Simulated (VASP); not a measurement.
Set up this calculation in VASP 6.6.1, as the native input.

```yaml
Task: band structure
Functional: HSE03
Potentials_or_basis: VASP PAW PBE potentials, release 64 (I, Ag)
Cutoff: 520 eV
k_mesh: 6 × 6 × 6
Occupations: gaussian, width 0.02 eV
Spin: no spin polarisation
Ladder: free
Grid_for_exact_exchange_PRECFOCK: Fast
Further_INCAR_settings: ALGO = Normal; EDIFF = 1e-06
```

The system is AgI.

```xyz
2
Lattice="0.0000 3.2365 3.2365 3.2365 0.0000 3.2365 3.2365 3.2365 0.0000" Properties=species:S:1:pos:R:3 pbc="T T T"
I     4.8548    4.8548    4.8548
Ag    0.0000    0.0000    0.0000
```

Measurements of this composition are mostly on another form, of space group No. 229.

The input as run:

POSCAR

```
AgI
1.0
    0.0000000000      3.2365000000      3.2365000000
    3.2365000000      0.0000000000      3.2365000000
    3.2365000000      3.2365000000      0.0000000000
I Ag
1 1
Direct
    0.7500000000      0.7500000000      0.7500000000
    0.0000000000      0.0000000000      0.0000000000
```

INCAR.step1

```
PREC = Accurate ; ENCUT = 520
EDIFF = 1E-5 ; ISMEAR = 0
SIGMA = 0.02 ; LREAL = F
LASPH = T ; NELM = 60
ALGO = Normal ; ISIF = 2
LWAVE = T ; LCHARG = F
LMAXMIX = 4 ; GGA = PE
KPAR = 4
```

INCAR.step2

```
PREC = Accurate ; ENCUT = 520
EDIFF = 1E-6 ; ISMEAR = 0
SIGMA = 0.02 ; LREAL = F
LASPH = T ; NELM = 60
ALGO = Normal ; ISIF = 2
LWAVE = F ; LCHARG = F
LMAXMIX = 4 ; GGA = PE
LHFCALC = T ; HFSCREEN = 0.3
PRECFOCK = Fast ; ISTART = 1
KPAR = 4
```

KPOINTS

```
regular mesh
0
Gamma
  6 6 6
```

KPOINTS_OPT

```
path GXWKGLUWLK,UX
12
line-mode
reciprocal
 0.0000000000  0.0000000000  0.0000000000  G
 0.5000000000  0.0000000000  0.5000000000  X

 0.5000000000  0.0000000000  0.5000000000  X
 0.5000000000  0.2500000000  0.7500000000  W

 0.5000000000  0.2500000000  0.7500000000  W
 0.3750000000  0.3750000000  0.7500000000  K

 0.3750000000  0.3750000000  0.7500000000  K
 0.0000000000  0.0000000000  0.0000000000  G

 0.0000000000  0.0000000000  0.0000000000  G
 0.5000000000  0.5000000000  0.5000000000  L

 0.5000000000  0.5000000000  0.5000000000  L
 0.6250000000  0.2500000000  0.6250000000  U

 0.6250000000  0.2500000000  0.6250000000  U
 0.5000000000  0.2500000000  0.7500000000  W

 0.5000000000  0.2500000000  0.7500000000  W
 0.5000000000  0.5000000000  0.5000000000  L

 0.5000000000  0.5000000000  0.5000000000  L
 0.3750000000  0.3750000000  0.7500000000  K

 0.6250000000  0.2500000000  0.6250000000  U
 0.5000000000  0.0000000000  0.5000000000  X
```

Potentials or basis: VASP PAW PBE potentials, release 64 (I, Ag).

Launch:

```sh
$ cat potpaw_PBE.64/I/POTCAR potpaw_PBE.64/Ag/POTCAR > POTCAR
$ cp INCAR.step1 INCAR
$ mpirun -np 4 vasp_std > vasp.out
$ cp INCAR.step2 INCAR
$ mpirun -np 4 vasp_std > vasp.out
```

It gave:

```json
{
  "Pressure": "2.0 GPa",
  "Band gap on the k mesh": "2.27 eV, direct",
  "Band gap along the path": "2.27 eV, direct"
}
```

Caveat: the PAW data sets were made with another functional, which shifts forces and pressure a little; spin-orbit coupling is left out, which moves the levels of the heavy elements.

It took 17 min on 4 MPI ranks on Intel(R) Xeon(R) 6975P-C (Granite Rapids) (shared host), peak memory 0.45 GiB a rank.
